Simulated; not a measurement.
Crystal: EuNi2As2.

```xyz
5
Lattice="-2.0437 2.0437 5.0634 2.0437 -2.0437 5.0634 2.0437 2.0437 -5.0634" Properties=species:S:1:pos:R:3 pbc="T T T"
Eu    0.0000    0.0000    0.0000
As    0.0000    0.0000    3.6922
As    0.0000    0.0000    6.4346
Ni    2.0437    0.0000    2.5317
Ni    0.0000    2.0437    2.5317
```

The cell is a database's computed one.

Alike in all runs: program unnamed; functional PBE; potentials or basis built-in PAW; cutoff 420 eV (not typed: the program's choice for these potentials); k mesh 8 × 8 × 8; occupations fermi-dirac, width 0.05 eV.

Task: Only the start or the spin constraint differs. Which run ends lowest in energy?
A. collinear spin, ferromagnetic start of up to 3.5 μB; fixed moment 4.5
B. collinear spin, ferromagnetic start of up to 7 μB; fixed moment 9
C. collinear spin, ferromagnetic start of up to 5.29 μB; fixed moment 6.8
D. collinear spin, ferromagnetic start of up to 1.71 μB; fixed moment 2.2
E. collinear spin, ferromagnetic start of up to 8.71 μB; fixed moment 11.2
F. collinear spin, program default start; fixed moment 0

Result: C.

```csv
start,free energy over the lowest (meV/atom),net moment (μB),site or absolute moments (μB),gap
"collinear spin, ferromagnetic start of up to 7 μB; fixed moment 9",130.7,9.00,Eu +6.86; As +0.11; Ni +0.62,-
"collinear spin, ferromagnetic start of up to 10.5 μB; fixed moment 13.5",1501.8,13.50,Eu +7.32; As +0.46; Ni +1.48,-
"collinear spin, ferromagnetic start of up to 14 μB; fixed moment 18",4408.9,18.00,Eu +7.68; As +0.83; Ni +2.12,-
"collinear spin, ferromagnetic start of up to 5.29 μB; fixed moment 6.8",0.0,6.80,Eu +6.67; As -0.01; Ni -0.01,-
"collinear spin, ferromagnetic start of up to 1.71 μB; fixed moment 2.2",620.9,2.20,Eu +6.08; As -0.30; Ni -1.12,-
"collinear spin, ferromagnetic start of up to 3.5 μB; fixed moment 4.5",140.9,4.50,Eu +6.47; As -0.15; Ni -0.65,-
"collinear spin, ferromagnetic start of up to 8.71 μB; fixed moment 11.2",562.2,11.20,Eu +7.06; As +0.28; Ni +1.12,-
"collinear spin, program default start; fixed moment 0",1353.5,0.00,-,-
```

All polarised runs hold their moment fixed, so the table maps the energy against it. A still lower state may exist.

Caveats: spin-orbit coupling is left out, which moves the levels of the heavy elements; the total moment is fixed, so each spin has its own Fermi level; without U or exact exchange the f levels are misplaced, which can close gaps and shift moments and volumes; the starting moments weren't kept (some runs); forces of over 1 eV/Å show positions far from the minimum, so gaps and moduli don't describe the material at rest (some runs).

Time and hardware: 8 timed runs behind this (PBE single point; inputs of 5 atoms) took 35 to 85 s of wall time each (median 40 s), on 2 threads of Arm Neoverse V1. Launch command: `dft run input.yaml --threads 2 --pin off --max-ram 5632MiB --backend cpu --events-out ev --progress --plain --runs-dir out`. The hosts were shared with other jobs. The program was a development build.
